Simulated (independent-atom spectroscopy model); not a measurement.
**SrGa₄: photoelectron survey**

Material: SrGa₄, density 5.735 g/cm³ (from a cell in the Crystallography Open Database). Simulated without chemical shifts from Dirac-Slater cross sections, dipole angular factors and TPP-2M paths; analyser transmission is flat. The TPP-2M gap parameter is set to 0, which shortens the paths if the solid is an insulator. At this photon energy non-dipole terms are ignored and TPP-2M is extrapolated. Listed are full shells bound by more than 14 eV, with kinetic energy above 150 eV and area above 1 % of the strongest (a doublet is listed only if both partners pass the cuts on binding and kinetic energy, and then whole if its stronger partner passes 1 %); Auger lines and the 2s levels of N, O and F are left out, and shallow levels are bands in real solids.

Conditions: photon energy 9251.7 eV, 45° between source and analyser.

Peaks as binding energy (eV) (assignment, relative intensity): 38.9 (Sr 4s, 1.3), 100.0 (Ga 3p3/2, 10.0), 103.5 (Ga 3p1/2, 5.5), 159.5 (Ga 3s, 16.7), 270.0 (Sr 3p3/2, 7.3), 280.3 (Sr 3p1/2, 4.1), 358.7 (Sr 3s, 8.4), 1116.4 (Ga 2p3/2, 67.5), 1143.2 (Ga 2p1/2, 37.1), 1299.0 (Ga 2s, 100.0), 1940.0 (Sr 2p3/2, 41.3), 2007.0 (Sr 2p1/2, 23.2), 2216.0 (Sr 2s, 40.8).

Problem. How do the shares of the listed intensity compare with the atomic fractions?

Solution. Ga: 65.2 % of the intensity, 80.0 % of the atoms; Sr: 34.8 % of the intensity, 20.0 % of the atoms. Subshell cross sections and mean free paths differ from peak to peak.
